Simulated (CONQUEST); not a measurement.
The system is TiB2.

```xyz
6
Lattice="3.0292 0.0000 0.0000 0.0000 3.2284 0.0000 0.0000 0.0000 5.2467" Properties=species:S:1:pos:R:3 pbc="T T T"
Ti    0.0000    0.0000    0.0000
Ti    1.5146    0.0000    2.6234
B     0.0000    1.6142    1.7489
B     1.5146    1.6142    4.3723
B     0.0000    1.6142    3.4978
B     1.5146    1.6142    0.8745
```

```yaml
Program: CONQUEST 1.3
Task: single point
Functional: PBEsol
Potentials_or_basis: PseudoDojo NC PBEsol, DZP, grid cutoff 150 Ha
k_mesh: 9 × 8 × 5
Occupations: fermi-dirac, width 0.05 eV
Spin: no spin polarisation
```

On this cell: pressure -2.8 GPa; largest force 0.016 eV/Å; band gap on the k mesh none (metal or under the smearing width).

The same run follows on a disturbed copy (atoms moved at random, drawn with an rms of 0.05 Å):

```xyz
6
Lattice="3.0292 0.0000 0.0000 0.0000 3.2284 0.0000 0.0000 0.0000 5.2467" Properties=species:S:1:pos:R:3 pbc="T T T"
Ti    1.4776    3.1791    2.6145
Ti    2.9922    3.1791    5.2379
B     1.4700    1.6230    4.3453
B     2.9846    1.6230    1.7220
B     0.0023    1.5951    3.4930
B     1.5169    1.5951    0.8696
```

Task: What changes?

Result: The energy (extrapolated to zero smearing) moves by +13.9 meV/atom; pressure -2.2 GPa; largest force 1.018 eV/Å; band gap on the k mesh none (metal or under the smearing width).

Forces on the atoms (eV/Å):
```
Ti   0.218  0.620 -0.105
Ti   0.218  0.620 -0.105
B    0.722 -0.467  0.475
B    0.722 -0.467  0.475
B   -0.936 -0.156 -0.368
B   -0.936 -0.156 -0.368
```

Stress tensor (GPa, compression positive):
```
-0.38  0.22  1.59
 0.22 -4.68 -0.07
 1.59 -0.07 -1.56
```

Caveats: the box holds several primitive cells, so bands are folded and the points are those of the box's own zone; the basis of atomic orbitals isn't converged, which shifts pressures, moduli and gaps.

Of two timed runs behind this (PBEsol single point), the shorter took 3.2 min of wall time and the longer 3.3 min, on one thread of Intel Xeon 6975P-C (Granite Rapids). Launch command: `OMP_NUM_THREADS=1 Conquest`. The hosts were shared with other jobs.
